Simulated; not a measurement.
Cs2SiF6, a database entry at a rescaled volume

```yaml
crystal:
  lattice:
    - [0.00000, 4.49283, 4.49283]
    - [4.49283, 0.00000, 4.49283]
    - [4.49283, 4.49283, 0.00000]
  atoms:
    - { symbol: Si, position: [0.00000, 0.00000, 0.00000] }
    - { symbol: Cs, position: [0.25000, 0.25000, 0.25000] }
    - { symbol: Cs, position: [0.75000, 0.75000, 0.75000] }
    - { symbol: F, position: [0.79000, 0.21000, 0.21000] }
    - { symbol: F, position: [0.21000, 0.79000, 0.21000] }
    - { symbol: F, position: [0.21000, 0.79000, 0.79000] }
    - { symbol: F, position: [0.79000, 0.21000, 0.79000] }
    - { symbol: F, position: [0.21000, 0.21000, 0.79000] }
    - { symbol: F, position: [0.79000, 0.79000, 0.21000] }
```

Method: PBE, no spin polarisation; PAW, plane waves to 420 eV, 5×5×5 Γ-centred mesh, fermi-dirac occupations (width 0.1 eV), atoms fixed.

Task: Which element gives electrons and which takes them?

Result: Bader charges in e: Cs +0.93, Si +3.14, F -0.83. In the mean Si gives up most and F takes most.

Task: What does the stress say?

Result: The pressure is -7.7 GPa (compression positive), so with the atoms held at these fractions the cell would first shrink; the forces are large, so a full relaxation may end otherwise.

Task: What is the formation energy?

Result: -2.98 eV an atom against the elements' usual phases (free molecules for gases, crystals otherwise, with no correction for O₂ or N₂), so it is bound against them; other compounds may still compete. Relaxing would lower it.

Task: Metal or insulator? Give the gap.

Result: The gap is 5.93 eV, direct at the points sampled.

Task: Which atom feels the largest force, and which way?

Result: The largest is on F4 (and as large on other atoms): 2.74 eV/Å, components (-2.74, 0.00, 0.00). It makes 0° with the line to a nearest neighbour, Si1 at 1.89 Å, pointing towards it.

Origin: a database entry at a rescaled volume. Caveats: forces this large suggest misplaced atoms in the database entry; atoms or cell far from equilibrium.

The run behind this (9 atoms in its input) needed 59 s of wall time on one thread (processor not recorded). The program was a development build.
